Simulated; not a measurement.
How fast does Al move in AlP?

The calculation used DFT PBEsol, scalar-relativistic, plane waves, PAW. Run with 420 eV cutoff, 2×2×2 k-mesh, Gaussian smearing of 0.02 eV, no spin polarisation.

Host crystal, relaxed:

```yaml
crystal:
  lattice:
    - [3.86169, 0.00000, 0.00000]
    - [-1.93084, 3.34432, 0.00000]
    - [0.00000, 0.00000, 6.33963]
  atoms:
    - { symbol: Al, position: [0.33333, 0.66667, 0.00009] }
    - { symbol: Al, position: [0.66667, 0.33333, 0.50009] }
    - { symbol: P, position: [0.33333, 0.66667, 0.37491] }
    - { symbol: P, position: [0.66667, 0.33333, 0.87491] }
```

In a supercell of 32 host sites, interstitial Al hops to an equivalent place, moving 3.17 Å. Climbing-image nudged elastic band at fixed cell; the order of the saddle wasn't checked, and the small cell leaves errors of about a tenth of an eV.

A cell with an odd number of electrons and no spin polarisation is a metal by construction and may be lower with spin.

```csv
image,path (Å),E − E(0) (eV)
0,0.00,0.000
1,0.48,0.264
2,0.96,1.081
3,1.44,1.602
4,2.11,1.150
5,2.78,0.372
6,3.45,0.000
```

Q: What are the barriers forward and back, and what attempt frequency does the shape suggest?

A: Forward 1.60 eV, back 1.60 eV, the ends being level. For a sinusoidal profile E_b sin²(πx/l), with the Al atom alone moving, ν = (1/l)√(E_b/2m) = 5.3×10¹² s⁻¹, within an order of magnitude of the customary 10¹³ s⁻¹; a true prefactor needs the vibrations at the minimum and at the saddle.

Q: With ν = 10¹³ s⁻¹, give the forward jump rate along this one path, the wait 1/k for that jump, the diffusivity D ≈ l²k and the distance √(Dt) covered in an hour at 300, 600 and 1000 K, taking the host as solid throughout.

A: k = ν exp(−E_b/k_BT):
```json
{"T (K)": "300", "k (1/s)": "1.2×10⁻¹⁴", "wait (s)": "8.1×10¹³", "D (cm²/s)": "1.2×10⁻²⁹", "√(Dt) in 1 h (nm)": "2.1×10⁻⁶"}
{"T (K)": "600", "k (1/s)": "0.35", "wait (s)": "2.8", "D (cm²/s)": "3.5×10⁻¹⁶", "√(Dt) in 1 h (nm)": "11"}
{"T (K)": "1000", "k (1/s)": "8.5×10⁴", "wait (s)": "1.2×10⁻⁵", "D (cm²/s)": "8.5×10⁻¹¹", "√(Dt) in 1 h (nm)": "5536"}
```

D = l²k holds for six equivalent jumps in three dimensions (z l²k/6) and is a scale otherwise. Long-range transport needs a connected net of such jumps, and traps slow it. D is that of an interstitial already there; self-diffusion in the crystal is slower by the defects' share of the sites. An error of 0.1 eV in the barrier changes k by a factor of 48 at 300 K and 3.2 at 1000 K.

Cost: 1 run of about 10 core-minutes, on Intel Xeon Platinum 8581C (Emerald Rapids) (shared hosts).